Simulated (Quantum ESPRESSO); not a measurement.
## Si in Quantum ESPRESSO: the effect of functional

Si:

```
CELL_PARAMETERS angstrom
2.62054 0.00000 0.00000
-1.31027 2.26946 0.00000
0.00000 0.00000 2.46635
ATOMIC_POSITIONS crystal
Si 0.00000 0.00000 0.00000
```

This isn't the form of Si at room conditions, which is diamond.

Alike in all runs:

| Item | Value |
| --- | --- |
| Program | Quantum ESPRESSO 7.5 |
| Task | phonons |
| Cutoff | 612 eV |
| Density cutoff | 4898 eV |
| k mesh | 10 × 10 × 9 |
| Occupations | cold, width 0.2 eV |
| Spin | no spin polarisation |

Each run relaxes the cell or the atoms first.

```tsv
functional	potentials or basis	relaxed volume (Å³/atom)	highest phonon frequency (cm⁻¹)
LDA	GBRV 1.5 LDA	14.77	435
PW91	GBRV 1.5 PBE	15.45	414
WC	GBRV 1.5 PBE	15.12	429
BLYP	GBRV 1.5 PBE	?	?
vdW-DF-cx	GBRV 1.5 PBE	15.23	427
```

**Question.** What does the run with functional BLYP give?

**Answer.** Relaxed volume 16.60 Å³/atom; highest phonon frequency 369 cm⁻¹.

Caveats: the mesh is thin for the phonons of a metal; the q point doesn't lie on the k mesh, which can shift a metal's frequencies strongly unless the mesh is converged; the potentials were made for another functional, which shifts forces and pressure (some runs).

Wall times: LDA phonon run, 99 s; WC phonon run, 1.8 min; PW91 phonon run, 1.9 min; BLYP phonon run, 2.1 min; vdW-DF-cx phonon run, 9.2 min. They ran on one thread of Intel Xeon at 2.5 GHz (Skylake/Cascade Lake). Each time covers all that its run computed. The hosts were shared with other jobs.
